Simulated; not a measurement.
## Bands of NaScSe₂

```xyz
4
Lattice="1.9595 1.1313 6.9027 -1.9595 1.1313 6.9027 0.0000 -2.2627 6.9027" Properties=species:S:1:pos:R:3 pbc="T T T"
Na    0.0000    0.0000    0.0000
Sc    0.0000    0.0000   10.3540
Se    0.0000    0.0000    4.9612
Se    0.0000    0.0000   15.7468
```

Atom numbers follow the list: Na1, Sc2, Se3, Se4.

Conventional cell: a = 3.919 Å, b = 3.919 Å, c = 20.708 Å, α = 90.00°, β = 90.00°, γ = 120.00°. Na (atom 1) is surrounded by 6 Se at 2.98 Å. Sc (atom 2) is surrounded by 6 Se at 2.72 Å. Se (atom 3) is surrounded by 3 Sc at 2.72 Å and 3 Na at 2.98 Å.

The cell is COD entry 7062019, as deposited and not checked against the literature; nothing was relaxed.

Level of theory: DFT, PBE, all-electron LAPW, scalar-relativistic.

Numerical set-up: a Γ-centred 7×7×7 k mesh, Fermi–Dirac smearing of 0.02 eV, basis error target 1 meV/atom, no spin polarisation.

Points in fractions of the reciprocal vectors of this cell: Γ (0, 0, 0), T (0.5, 0.5, 0.5), H2 (0.815, 0.185, 0.5), H0 (0.5, -0.185, 0.185), L (0.5, 0, 0), S0 (0.342, -0.342, 0), S2 (0.658, 0, 0.342), F (0.5, 0, 0.5). The path joins them by straight lines in the order Γ–T–H2–H0–L–Γ–S0–S2–F; legs that retrace an earlier one aren't tabulated. Energies are in eV from the top of the valence band.

(1) Is there a gap, and where are the band edges?

(2) List the levels between -8 and 3.5 eV at the symmetry points.

## Answers

(1) 1.27 eV, indirect from Γ to F (0.5, 0, 0.5).

(2) 
Γ: -4.05, -1.74 (×2), -0.44, 0.00 (×2), 1.93 (×2), 2.15, 3.45
T: -3.21, -2.02, -1.70 (×2), -0.10 (×2), 1.94 (×2), 2.32
H2: -3.31, -3.23, -2.87, -2.19, -1.71, -1.58, 2.23, 2.60, 2.76
H0: -3.31, -3.23, -2.87, -2.19, -1.71, -1.58, 2.23, 2.60, 2.76
L: -3.86, -3.16, -2.22, -1.79, -1.72, -1.17, 1.54, 2.77, 2.90
S0: -3.32, -3.06, -3.04, -2.17, -1.73, -1.61, 2.25, 2.66, 2.72
S2: -3.32, -3.06, -3.04, -2.17, -1.73, -1.61, 2.25, 2.66, 2.72
F: -4.10, -3.33, -1.67, -1.65, -1.48, -1.27, 1.27, 2.77, 2.91

The run behind this (4 atoms in its input) took 63 s of wall time on one thread of Arm Neoverse V2, with a peak memory of 0.51 GiB. Command: `dft run input.yaml --threads 1 --pin off --max-ram 4096MiB --backend cpu --events-out ev --progress --plain --runs-dir out`. The host was shared with other jobs. The program was a development build.
